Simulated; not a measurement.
KMnF3:

```
Mn K F
1.0
     4.18930    0.00000    0.00000
     0.00000    4.18930    0.00000
     0.00000    0.00000    4.18930
Mn K F
1 1 3
Direct
  0.00000 0.00000 0.00000
  0.50000 0.50000 0.50000
  0.00000 0.00000 0.50000
  0.00000 0.50000 0.00000
  0.50000 0.00000 0.00000
```

Program: an electronic-structure code. Alike in all runs: task band structure; potentials or basis built-in PAW; spin collinear, ferromagnetic start; cell as given; k mesh 6 × 6 × 6; smearing fermi-dirac 0.05 eV.

Task: Order these runs on this cell by their band gap on the k mesh, lowest first.
A. level PBEsol; cutoff (eV) 420
B. level LDA; cutoff (eV) 420
C. level r2SCAN; cutoff (eV) 500

Result: B (0.89 eV), A (1.07 eV), C (2.02 eV).

Caveats: a cell with one magnetic atom can't hold antiferromagnetic order, which such compounds often take; the magnetic or orbital state may not be the lowest (some runs).

Time and hardware: 3 timed runs behind this (inputs of 5 atoms) needed 2.6 to 5.4 s of wall time each, on 2 threads of AMD EPYC 9R45 (Zen 5). The hosts were shared, so the times are rough. The program was a development build.
